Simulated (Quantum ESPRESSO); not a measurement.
# BaH2 (P6_3/mmc) in Quantum ESPRESSO: notebook

One crystal, BaH2, is run at these levels: PBEsol, LDA; tasks: phonons.

Program: Quantum ESPRESSO 7.5. These are calculated values, not measurements. Logs are shortened: lines on timing, memory, paths and dates and some standing lists are left out, and cuts for length are marked.

**1. The structure**

The structure is hexagonal, space group P6_3/mmc (No. 194). Conventional cell: a = 4.462 Å, b = 4.462 Å, c = 6.055 Å, α = 90.00°, β = 90.00°, γ = 120.00°. Ba (site symmetry -6m2) has 3 H at 2.58 Å as nearest neighbours. H (site symmetry -3m) is surrounded by 6 Ba at 2.99 Å and 8 H at 2.99 to 3.03 Å. H (site symmetry -6m2) is surrounded by 3 Ba at 2.58 Å.

The cell comes from a database or a generator and needn't be the stable form of this composition.

**2. Phonons, PBEsol**

The input, pw.in:

```
&CONTROL
  calculation = 'scf'
  prefix = 'pwscf'
  outdir = './tmp'
  pseudo_dir = './pseudo'
  tprnfor = .true.
  tstress = .true.
  disk_io = 'low'
/
&SYSTEM
  ibrav = 0
  celldm(1) = 8
  nat = 6
  ntyp = 2
  ecutwfc = 72
  nbnd = 19
  occupations = 'smearing'
  smearing = 'fd'
  degauss = 0.00367493
/
&ELECTRONS
  conv_thr = 1.2d-09
  electron_maxstep = 120
  mixing_beta = 0.5
/
ATOMIC_SPECIES
Ba   137.3270 Ba.upf
H      1.0080 H.upf
CELL_PARAMETERS alat
  1.0540006637582   0.0000000000000   0.0000000000000
 -0.5270003318909   0.9127913504405   0.0000000000000
  0.0000000000000   0.0000000000000   1.4303555749470
ATOMIC_POSITIONS crystal
Ba     0.3333333333    0.6666666667    0.2500000000
Ba     0.6666666667    0.3333333333    0.7500000000
H      0.0000000000    0.0000000000    0.0000000000
H      0.0000000000    0.0000000000    0.5000000000
H      0.6666666667    0.3333333333    0.2500000000
H      0.3333333333    0.6666666667    0.7500000000
K_POINTS automatic
6 6 4 0 0 1
```

The input, relax.in:

```
&CONTROL
  calculation = 'vc-relax'
  prefix = 'pwscf'
  outdir = './tmp'
  pseudo_dir = './pseudo'
  tprnfor = .true.
  tstress = .true.
  disk_io = 'low'
  nstep = 40
  forc_conv_thr = 0.0001
  etot_conv_thr = 1d-06
/
&SYSTEM
  ibrav = 0
  celldm(1) = 8
  nat = 6
  ntyp = 2
  ecutwfc = 72
  nbnd = 19
  occupations = 'smearing'
  smearing = 'fd'
  degauss = 0.00367493
/
&ELECTRONS
  conv_thr = 1.2d-09
  electron_maxstep = 120
  mixing_beta = 0.5
/
&IONS
  ion_dynamics = 'bfgs'
/
&CELL
  cell_dynamics = 'bfgs'
  press = 0
  press_conv_thr = 0.2
/
ATOMIC_SPECIES
Ba   137.3270 Ba.upf
H      1.0080 H.upf
CELL_PARAMETERS alat
  1.0540006637582   0.0000000000000   0.0000000000000
 -0.5270003318909   0.9127913504405   0.0000000000000
  0.0000000000000   0.0000000000000   1.4303555749470
ATOMIC_POSITIONS crystal
Ba     0.3333333333    0.6666666667    0.2500000000
Ba     0.6666666667    0.3333333333    0.7500000000
H      0.0000000000    0.0000000000    0.0000000000
H      0.0000000000    0.0000000000    0.5000000000
H      0.6666666667    0.3333333333    0.2500000000
H      0.3333333333    0.6666666667    0.7500000000
K_POINTS automatic
6 6 4 0 0 1
```

The input, scf2.in:

```
&CONTROL
  calculation = 'scf'
  prefix = 'pwscf'
  outdir = './tmp'
  pseudo_dir = './pseudo'
  tprnfor = .true.
  tstress = .true.
  disk_io = 'low'
/
&SYSTEM
  ibrav = 0
  celldm(1) = 8
  nat = 6
  ntyp = 2
  ecutwfc = 72
  nbnd = 19
  occupations = 'fixed'
/
&ELECTRONS
  conv_thr = 1d-13
  electron_maxstep = 120
  mixing_beta = 0.5
  startingpot = 'file'
  startingwfc = 'file'
/
ATOMIC_SPECIES
Ba   137.3270 Ba.upf
H      1.0080 H.upf
CELL_PARAMETERS alat
  1.0383449161031  -0.0000000000000   0.0000000000000
 -0.5191724580515   0.8992330752357   0.0000000000000
  0.0000000000000   0.0000000000000   1.3769799566417
ATOMIC_POSITIONS crystal
Ba     0.3333333334    0.6666666668    0.2500000000
Ba     0.6666666668    0.3333333334    0.7500000000
H      0.0000000001    0.0000000001    0.0000000000
H      0.0000000001    0.0000000001    0.5000000000
H      0.6666666668    0.3333333334    0.2500000000
H      0.3333333334    0.6666666668    0.7500000000
K_POINTS automatic
6 6 4 0 0 1
```

The input, ph.in:

```
phonons of BaH2
&INPUTPH
  prefix = 'pwscf'
  outdir = './tmp'
  tr2_ph = 1d-18
  fildyn = 'dyn'
  niter_ph = 90
  alpha_mix(1) = 0.7
  epsil = .true.
/
0.0000000000 0.0000000000 0.0000000000
```

The input, dynmat.in:

```
&INPUT
  fildyn = 'dyn'
  asr = 'crystal'
  lperm = .true.
  filout = 'dynmat.disp'
  fileig = 'dynmat.eig'
/
```

The input, dynmat_lo.in:

```
&INPUT
  fildyn = 'dyn'
  asr = 'crystal'
  filout = 'dynmat_lo.disp'
  fileig = 'dynmat_lo.eig'
  q(1) = 0
  q(2) = 0
  q(3) = 1
/
```

Potentials or basis: PseudoDojo 0.4.1 SR PBEsol standard.

Command:

```sh
$ OMP_NUM_THREADS=1 pw.x -in pw.in > pw.out
$ OMP_NUM_THREADS=1 pw.x -in relax.in > relax.out
$ OMP_NUM_THREADS=1 pw.x -in scf2.in > scf2.out
$ OMP_NUM_THREADS=1 ph.x -in ph.in > ph.out
$ OMP_NUM_THREADS=1 dynmat.x -in dynmat.in > dynmat.out
$ OMP_NUM_THREADS=1 dynmat.x -in dynmat_lo.in > dynmat_lo.out
```

pw.out:

```text
This program is part of the open-source Quantum ESPRESSO suite
     for quantum simulation of materials; please cite
[... 9 lines left out ...]
     --------------------
     sticks:   dense  smooth     PW     G-vecs:    dense   smooth      PW
     Sum        1417    1417    397                58153    58153    8673

     Using Slab Decomposition

     bravais-lattice index     =            0
     lattice parameter (alat)  =       8.0000  a.u.
     unit-cell volume          =     704.5736 (a.u.)^3
     number of atoms/cell      =            6
     number of atomic types    =            2
     number of electrons       =        24.00
     number of Kohn-Sham states=           19
     kinetic-energy cutoff     =      72.0000  Ry
     charge density cutoff     =     288.0000  Ry
     scf convergence threshold =      1.2E-09
     mixing beta               =       0.5000
     number of iterations used =            8  plain     mixing
     Exchange-correlation= PBESOL
                           (   1   4  10   8   0   0   0)

     celldm(1)=   8.000000  celldm(2)=   0.000000  celldm(3)=   0.000000
     celldm(4)=   0.000000  celldm(5)=   0.000000  celldm(6)=   0.000000

     crystal axes: (cart. coord. in units of alat)
               a(1) = (   1.054001   0.000000   0.000000 )
               a(2) = (  -0.527000   0.912791   0.000000 )
               a(3) = (   0.000000   0.000000   1.430356 )

     reciprocal axes: (cart. coord. in units 2 pi/alat)
               b(1) = (  0.948766  0.547770 -0.000000 )
               b(2) = (  0.000000  1.095541  0.000000 )
               b(3) = (  0.000000 -0.000000  0.699127 )

     PseudoPot. # 1 for Ba read from file:
     Ba.upf
     Pseudo is Norm-conserving + core correction, Zval = 10.0
     Generated using ONCVPSP code by D. R. Hamann
     Using radial grid of 1936 points,  6 beta functions with:
                l(1) =   0
                l(2) =   0
                l(3) =   1
                l(4) =   1
                l(5) =   2
                l(6) =   2

     PseudoPot. # 2 for H  read from file:
     H.upf
     Pseudo is Norm-conserving, Zval =  1.0
     Generated using ONCVPSP code by D. R. Hamann
     Using radial grid of 1180 points,  3 beta functions with:
                l(1) =   0
                l(2) =   0
                l(3) =   1

     atomic species   valence    mass     pseudopotential
     Ba               10.00   137.32700     Ba( 1.00)
     H                 1.00     1.00800     H ( 1.00)

     24 Sym. Ops., with inversion, found (12 have fractional translation)

   Cartesian axes

     site n.     atom                  positions (alat units)
         1        Ba     tau(   1) = (  -0.0000000   0.6085276   0.3575889  )
         2        Ba     tau(   2) = (   0.5270003   0.3042638   1.0727667  )
         3        H      tau(   3) = (   0.0000000   0.0000000   0.0000000  )
         4        H      tau(   4) = (   0.0000000   0.0000000   0.7151778  )
         5        H      tau(   5) = (   0.5270003   0.3042638   0.3575889  )
         6        H      tau(   6) = (  -0.0000000   0.6085276   1.0727667  )

     number of k points=    14  Fermi-Dirac smearing, width (Ry)=  0.0037
                       cart. coord. in units 2pi/alat
        k(    1) = (   0.0000000   0.0000000   0.0873909), wk =   0.0277778
        k(    2) = (   0.0000000   0.0000000   0.2621726), wk =   0.0277778
        k(    3) = (   0.0000000   0.1825901   0.0873909), wk =   0.1666667
        k(    4) = (   0.0000000   0.1825901   0.2621726), wk =   0.1666667
        k(    5) = (   0.0000000   0.3651802   0.0873909), wk =   0.1666667
        k(    6) = (   0.0000000   0.3651802   0.2621726), wk =   0.1666667
        k(    7) = (   0.0000000  -0.5477703   0.0873909), wk =   0.0833333
        k(    8) = (   0.0000000  -0.5477703   0.2621726), wk =   0.0833333
        k(    9) = (   0.1581277   0.2738852   0.0873909), wk =   0.1666667
        k(   10) = (   0.1581277   0.2738852   0.2621726), wk =   0.1666667
        k(   11) = (   0.1581277   0.4564753   0.0873909), wk =   0.3333333
        k(   12) = (   0.1581277   0.4564753   0.2621726), wk =   0.3333333
        k(   13) = (   0.3162553   0.5477703   0.0873909), wk =   0.0555556
        k(   14) = (   0.3162553   0.5477703   0.2621726), wk =   0.0555556

     Dense  grid:    58153 G-vectors     FFT dimensions: (  45,  45,  64)

     Initial potential from superposition of free atoms

     starting charge      23.9694, renormalised to      24.0000
     Starting wfcs are   14 randomized atomic wfcs +    5 random wfcs

     Self-consistent Calculation

     iteration #  1     ecut=    72.00 Ry     beta= 0.50
     Davidson diagonalization with overlap
     ethr =  1.00E-02,  avg # of iterations =  7.4

     total energy              =    -117.15920433 Ry
     estimated scf accuracy    <       0.27979016 Ry

     iteration #  2     ecut=    72.00 Ry     beta= 0.50
     Davidson diagonalization with overlap
     ethr =  1.17E-03,  avg # of iterations =  2.5
[... 43 lines left out ...]
     total energy              =    -117.19478465 Ry
     estimated scf accuracy    <          1.5E-09 Ry

     iteration #  9     ecut=    72.00 Ry     beta= 0.50
     Davidson diagonalization with overlap
     ethr =  6.26E-12,  avg # of iterations =  2.1

     End of self-consistent calculation

          k = 0.0000 0.0000 0.0874 (  7303 PWs)   bands (ev):

   -20.8761 -20.7144  -6.6712  -5.8710  -5.8710  -5.6428  -5.6410  -5.6410
     1.9686   3.2761   5.6633   6.2191   8.8460   8.8460   9.7790   9.7790
    10.2097  10.2097  10.4894

          k = 0.0000 0.0000 0.2622 (  7303 PWs)   bands (ev):

   -20.8295 -20.7625  -6.4088  -5.9885  -5.8047  -5.8047  -5.7095  -5.7095
     2.5773   3.1950   5.5830   6.0107   8.6890   8.6890   9.0439   9.0439
     9.8798  10.7900  11.5446
[... 19 lines left out ...]
          k = 0.0000 0.3652 0.2622 (  7263 PWs)   bands (ev):

   -20.7903 -20.7517  -6.5514  -6.4045  -5.9014  -5.8701  -5.7585  -5.6950
     3.6554   4.0203   4.6398   4.7936   8.7744   9.2389   9.4205  10.2030
    10.7586  11.4822  11.6200

          k = 0.0000-0.5478 0.0874 (  7286 PWs)   bands (ev):

   -20.7894 -20.7364  -6.4975  -6.2234  -6.1674  -6.0363  -5.8463  -5.6619
     3.7004   3.9599   4.5803   4.6799   8.8232   9.7227   9.9501  10.7497
    12.1158  12.4072  12.4305

          k = 0.0000-0.5478 0.2622 (  7250 PWs)   bands (ev):

   -20.7736 -20.7517  -6.6239  -6.5149  -5.9312  -5.8541  -5.7763  -5.7143
     3.8763   3.9382   4.7640   4.8575   8.6828   8.7755   9.5076  10.7617
    11.3855  12.3524  12.5930

          k = 0.1581 0.2739 0.0874 (  7275 PWs)   bands (ev):

   -20.8290 -20.7212  -6.5094  -6.1347  -6.0752  -5.9472  -5.7035  -5.6810
     3.1296   3.8893   4.7285   4.9456   9.0462   9.2403   9.6488  10.4960
    10.6910  11.3010  11.8837
[... 25 lines left out ...]
          k = 0.3163 0.5478 0.2622 (  7266 PWs)   bands (ev):

   -20.7584 -20.7584  -6.5180  -6.5180  -6.1676  -5.9560  -5.7035  -5.7035
     4.3938   4.4803   4.5974   4.5974   7.8987   7.8987  10.2704  11.0814
    11.2433  11.2433  13.1308

     the Fermi energy is     7.0243 ev

!    total energy              =    -117.19478465 Ry
     estimated scf accuracy    <          1.5E-10 Ry
     smearing contrib. (-TS)   =      -0.00000000 Ry
     internal energy E=F+TS    =    -117.19478465 Ry

     The total energy is F=E-TS. E is the sum of the following terms:
     one-electron contribution =     -10.26782100 Ry
     hartree contribution      =      12.84920792 Ry
     xc contribution           =     -29.24764731 Ry
     ewald contribution        =     -90.52852426 Ry

     convergence has been achieved in   9 iterations

     Forces acting on atoms (cartesian axes, Ry/au):

     atom    1 type  1   force =     0.00000000    0.00000000    0.00000000
     atom    2 type  1   force =     0.00000000    0.00000000    0.00000000
     atom    3 type  2   force =     0.00000000   -0.00000000   -0.00000000
     atom    4 type  2   force =    -0.00000000   -0.00000000    0.00000000
     atom    5 type  2   force =     0.00000000    0.00000000    0.00000000
     atom    6 type  2   force =    -0.00000000   -0.00000000    0.00000000

     Total force =     0.000000     Total SCF correction =     0.000000

     Computing stress (Cartesian axis) and pressure

          total   stress  (Ry/bohr**3)                   (kbar)     P=      -20.35
  -0.00013924  -0.00000000   0.00000000          -20.48       -0.00        0.00
  -0.00000000  -0.00013924   0.00000000           -0.00      -20.48        0.00
   0.00000000   0.00000000  -0.00013644            0.00        0.00      -20.07

=------------------------------------------------------------------------------=
   JOB DONE.
=------------------------------------------------------------------------------=
```

Wall time 51 min (1 thread of Intel Xeon at 2.50GHz (Skylake/Cascade Lake), shared host); peak memory 0.13 GiB.

What came out:

| Item | Value |
| --- | --- |
| Free energy | -1594.5618 eV |
| Relaxed volume | 16.26 Å³/atom |
| Relaxed cell | a = 4.396 Å, b = 4.396 Å, c = 5.829 Å, α = 90.00°, β = 90.00°, γ = 120.00° |
| Space group after relaxing (to 0.05 Å) | P6_3/mmc (No. 194) |
| Pressure after relaxing | 0.0 GPa |
| Electronic dielectric tensor (diagonal) | 5.82, 5.82, 5.01 |
| Born charges (mean of the diagonal) | Ba +2.29; H -1.17, -1.14 e |
| Highest phonon frequency at Γ, LO-TO splitting left out | 958 cm⁻¹ |
| Static dielectric tensor (diagonal) | 16.99, 16.99, 28.89 |

Step by step:
| step | energy change (eV) | largest force (eV/Å) | pressure (GPa) | volume (Å³) |
| --- | --- | --- | --- | --- |
| 1 | 0.0000 | 0.0000 | -2.03 | 104.41 |
| 2 | -0.0126 | 0.0000 | -1.72 | 103.33 |
| 3 | -0.0269 | 0.0000 | -1.24 | 101.79 |
| 4 | -0.0390 | 0.0000 | -0.54 | 99.69 |
| 5 | -0.0426 | 0.0000 | 0.08 | 97.94 |
| 6 | -0.0432 | 0.0000 | 0.10 | 97.83 |
| 7 | -0.0439 | 0.0000 | 0.09 | 97.76 |
| 8 | -0.0448 | 0.0000 | 0.08 | 97.69 |
| 9 | -0.0457 | 0.0000 | 0.04 | 97.60 |
| 10 | -0.0460 | 0.0000 | 0.00 | 97.53 |
| 11 | -0.0460 | 0.0000 | 0.00 | 97.55 |

Final structure:
```
Ba H
1.0
     4.39575    0.00000    0.00000
    -2.19787    3.80683    0.00000
     0.00000    0.00000    5.82933
Ba H
2 4
Direct
  0.33333 0.66667 0.25000
  0.66667 0.33333 0.75000
  0.00000 0.00000 0.00000
  0.00000 0.00000 0.50000
  0.66667 0.33333 0.25000
  0.33333 0.66667 0.75000
```

Phonon frequencies in cm⁻¹ (negative: imaginary):
```tsv
q point	frequencies
(0.000, 0.000, 0.000)	-6 -5 -5 80 80 101 270 416 472 472 492 492 578 743 954 954 958 958
```

Electronic dielectric tensor:
```
5.82 0.00 0.00
0.00 5.82 0.00
0.00 0.00 5.01
```

Born effective charge tensors (e):
atom 1, Ba
```
2.41 0.00 0.00
0.00 2.41 0.00
0.00 0.00 2.06
```
atom 2, Ba
```
2.41 0.00 0.00
0.00 2.41 0.00
0.00 0.00 2.06
```
atom 3, H
```
-1.31  0.00  0.00
 0.00 -1.31  0.00
 0.00  0.00 -0.88
```
atom 4, H
```
-1.31  0.00  0.00
 0.00 -1.31  0.00
 0.00  0.00 -0.88
```
atom 5, H
```
-1.12  0.00  0.00
 0.00 -1.12  0.00
 0.00  0.00 -1.17
```
atom 6, H
```
-1.12  0.00  0.00
 0.00 -1.12  0.00
 0.00  0.00 -1.17
```

Optical modes at Γ, degenerate ones joined, polar ones without the macroscopic field:
```tsv
cm⁻¹	components	symmetry	active in	IR intensity, summed ((D/Å)²/amu)
80	2	E2g	Raman	0.00
101	1	B1g	silent	0.00
271	1	A2u	IR	74.48
416	1	B1g	silent	0.00
473	2	E1u	IR	213.95
492	2	E2u	silent	0.00
579	1	A2u	IR	25.31
743	1	B2u	silent	0.00
954	2	E2g	Raman	0.00
958	2	E1u	IR	59.40
```

Zone-centre frequencies without and with the macroscopic field along z (cm⁻¹):
|  | optical modes in rising order |
| --- | --- |
| without | 80 80 101 271 416 473 473 492 492 579 743 954 954 958 958 |
| with the field | 80 80 101 416 473 473 481 492 492 743 783 954 954 958 958 |

Static dielectric tensor, electrons and zone-centre modes:
```
16.99  0.00  0.00
 0.00 16.99  0.00
 0.00  0.00 28.89
```

Caveat: this release of the barium file is off.

[end of part 1 of 2]
